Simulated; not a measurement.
Computed with DFT PBEsol, scalar-relativistic, plane waves, PAW.

Plane waves to 420 eV, a k mesh through Γ of 12×12×12 on the computed 4-atom cell and Gaussian smearing (0.10 eV); no spin polarisation.

```
CELL_PARAMETERS angstrom
3.23224 0.03085 -0.03085
0.03085 3.23224 -0.03085
-0.03085 -0.03085 3.23224
ATOMIC_POSITIONS crystal
Hf 0.00175 0.00175 0.99825
H 0.00341 0.49042 0.49558
H 0.50442 0.00341 0.50958
H 0.49042 0.50442 0.99659
```

Q: Is this geometry at equilibrium? Which atom feels the largest force?

A: It isn't. Atom 3 (H) feels (-0.02, -0.04, -0.06) eV/Å, 0.072 eV/Å in size, and symmetry-related atoms feel the same size.

Q: Give all forces and the stress.

A:
```csv
atom,Fx,Fy,Fz
Hf1,0.001,0.001,-0.001
H2,-0.036,0.057,0.023
H3,-0.023,-0.036,-0.057
H4,0.057,-0.023,0.036
```
Stress (GPa, compression positive):
```
-17.79  -0.92   0.92
 -0.92 -17.79   0.92
  0.92   0.92 -17.79
```

Spin–orbit coupling is left out, which can shift energies with elements as heavy as these.

The PBEsol single point behind this (4 atoms in its input) took 21 s of wall time on one thread (processor not recorded). The program was a development build.
